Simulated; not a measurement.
Ni3Se2:

```
CELL_PARAMETERS angstrom
3.01509 1.74076 2.42004
-3.01509 1.74076 2.42004
0.00000 -3.48153 2.42004
ATOMIC_POSITIONS crystal
Se 0.75000 0.75000 0.75000
Se 0.25000 0.25000 0.25000
Ni 0.25000 0.75000 0.50000
Ni 0.75000 0.50000 0.25000
Ni 0.50000 0.25000 0.75000
```

Base run:

```yaml
Program: an electronic-structure code
Functional: PBE
Potentials_or_basis: built-in PAW
Cutoff: "420 eV (not typed: the program's choice for these potentials)"
k_mesh: 5 × 5 × 5
Occupations: fermi-dirac, width 0.05 eV
Spin: collinear spin, ferromagnetic start
Starting_moments: "[0.0, 0.0, 2.0, 2.0, 2.0] μB"
Fixed_moment: 6 μB
```

Its results: pressure 19.0 GPa; site moments Se +0.38; Ni +1.36 μB; largest force 1.725 eV/Å.

Q: The run is repeated on the same cell with these changes: fixed moment from 6 μB to 3 μB; moments at the start from [0.0, 0.0, 2.0, 2.0, 2.0] to [0.0, 0.0, 1.0, 1.0, 1.0]. What comes out?

A: Pressure 7.1 GPa; site moments Se +0.18; Ni +0.79 μB; largest force 1.111 eV/Å.

Caveats: the cell's inner coordinates are idealised or old, which leaves forces on the atoms; the total moment is fixed, so each spin has its own Fermi level; the thresholds are loose for stress.

Cost: of two timed runs behind this (PBE single point; inputs of 5 atoms), the shorter took 15 s of wall time and the longer 16 s, on 2 threads of Arm Neoverse V2. Launch command: `dft run input.yaml --threads 2 --pin off --max-ram 5632MiB --backend cpu --events-out ev --progress --plain --runs-dir out`. The hosts were shared with other jobs. The program was a development build.
